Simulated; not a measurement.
The system is SiB6.

```
Si B
1.0
     4.13000    0.00000    0.00000
     0.00000    4.13000    0.00000
     0.00000    0.00000    4.13000
Si B
1 6
Direct
  0.00000 0.00000 0.00000
  0.50000 0.50000 0.79000
  0.50000 0.50000 0.21000
  0.50000 0.79000 0.50000
  0.79000 0.50000 0.50000
  0.50000 0.21000 0.50000
  0.21000 0.50000 0.50000
```

| Property | Result |
| --- | --- |
| Program | unnamed code |
| Task | single point |
| Functional | PBE |
| Potentials or basis | built-in PAW |
| Cutoff | 420 eV (not typed: the program's choice for these potentials) |
| k mesh | 7 × 7 × 7 |
| Occupations | fermi-dirac, width 0.05 eV |
| Spin | no spin polarisation |

On this cell: pressure 4.0 GPa; largest force 2.666 eV/Å; band gap on the k mesh 0.50 eV, indirect (least direct gap 1.51 eV).

The same run follows on a disturbed copy (atoms moved at random, drawn with an rms of 0.05 Å):

```
Si B
1.0
     4.13000    0.00000    0.00000
     0.00000    4.13000    0.00000
     0.00000    0.00000    4.13000
Si B
1 6
Direct
  0.99267 0.99778 0.99561
  0.49328 0.49301 0.78649
  0.50197 0.50369 0.20470
  0.50470 0.77719 0.49297
  0.78747 0.50343 0.49185
  0.49732 0.20994 0.49804
  0.20735 0.50418 0.50028
```

Q: What does the disturbed cell give?

A: The energy moves by +32.0 meV/atom; pressure 5.3 GPa; largest force 4.860 eV/Å; band gap on the k mesh 0.49 eV, indirect (least direct gap 1.37 eV).

Forces on the atoms (eV/Å):
```
Si  -0.106  0.007 -0.010
B    0.524  0.335  2.684
B   -0.533 -0.832 -2.728
B   -0.557  4.800  0.520
B    3.143 -0.694  0.505
B    0.163 -3.282 -0.433
B   -2.634 -0.334 -0.538
```

Stress tensor (GPa, compression positive):
```
 4.78 -1.03  2.02
-1.03  6.79  1.98
 2.02  1.98  4.42
```

Caveats: odd divisions of the mesh miss points on the zone boundary, where band edges often lie, so the gap on the mesh can be too wide; forces of over 1 eV/Å show positions far from the minimum, so gaps and moduli don't describe the material at rest (some runs).

A k mesh can miss the band edges.

Of two timed runs behind this (PBE single point; inputs of 7 atoms), the shorter took 1.5 s of wall time and the longer 9.8 s, on 4 threads of Arm Neoverse N1. Launch command: `dft run input.yaml --threads 4 --pin off --max-ram 10240MiB --backend cpu --events-out ev --progress --plain --runs-dir out`. The hosts were shared with other jobs. The program was a development build.
